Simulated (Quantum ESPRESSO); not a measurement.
Runs of Quantum ESPRESSO 7.5 on Cr. It takes space group Cmcm (No. 63, orthorhombic). Conventional cell: a = 2.294 Å, b = 4.934 Å, c = 4.064 Å, α = 90.00°, β = 90.00°, γ = 90.00°. Cr (site symmetry m2m) has 8 Cr at 2.29 to 2.62 Å as nearest neighbours. This isn't the form of Cr at room conditions, which is bcc.

```csv
task,level,potentials or basis,spin,U,k mesh,hubbard projectors,dos occupations,form of the LDA correlation,mesh quality,gap on the mesh (eV),pressure (GPa),moment (μB),largest force (eV/Å)
projected density of states,PBEsol+U,GBRV 1.5 PBEsol,"collinear, antiferromagnetic start",Cr d U = 3 eV,6 × 6 × 3,ortho-atomic,tetrahedra_opt,-,coarse,none,25.6,0.00,(a)
projected density of states,PBEsol+U,GBRV 1.5 PBEsol,"collinear, antiferromagnetic start",Cr d U = 8 eV,6 × 6 × 3,ortho-atomic,tetrahedra_opt,-,coarse,none,116.1,0.00,0.52
projected density of states,PBEsol+U,GBRV 1.5 PBEsol,"collinear, antiferromagnetic start",Cr d U = 4 eV,6 × 6 × 3,ortho-atomic,tetrahedra_opt,-,coarse,none,84.8,0.00,0.46
projected density of states,PBEsol+U,GBRV 1.5 PBEsol,"collinear, antiferromagnetic start",Cr d U = 6 eV,6 × 6 × 3,ortho-atomic,tetrahedra_opt,-,coarse,none,104.5,0.00,0.46
projected density of states,PBEsol+U,GBRV 1.5 PBEsol,"collinear, antiferromagnetic start",Cr d U = 5 eV,6 × 6 × 3,ortho-atomic,tetrahedra_opt,-,coarse,none,97.3,0.00,0.43
projected density of states,PBEsol+U,GBRV 1.5 PBEsol,"collinear, antiferromagnetic start",Cr d U = 2 eV,6 × 6 × 3,ortho-atomic,tetrahedra_opt,-,coarse,none,11.5,0.00,0.11
```

Alike in all rows: cell as given; cutoff (eV) 612; smearing fermi-dirac 0.05 eV.

**Question.** Fill in the values left out.

**Answer.** (a) 0.25.

Caveats: all runs use coarse meshes; the U is typed as a test and isn't derived for this compound; the pressure on the cell as given is tens of GPa (some runs).

A gap of «none» marks a metal or a gap under the smearing width.

Runs at the PBE level aren't shown here.

Run times: 6 timed runs behind this (inputs of 2 atoms) needed 75 s to 2.3 min of wall time each (median 85 s), on 2 MPI ranks of Intel Xeon at 2.5 GHz (Skylake/Cascade Lake). The hosts were shared with other jobs.
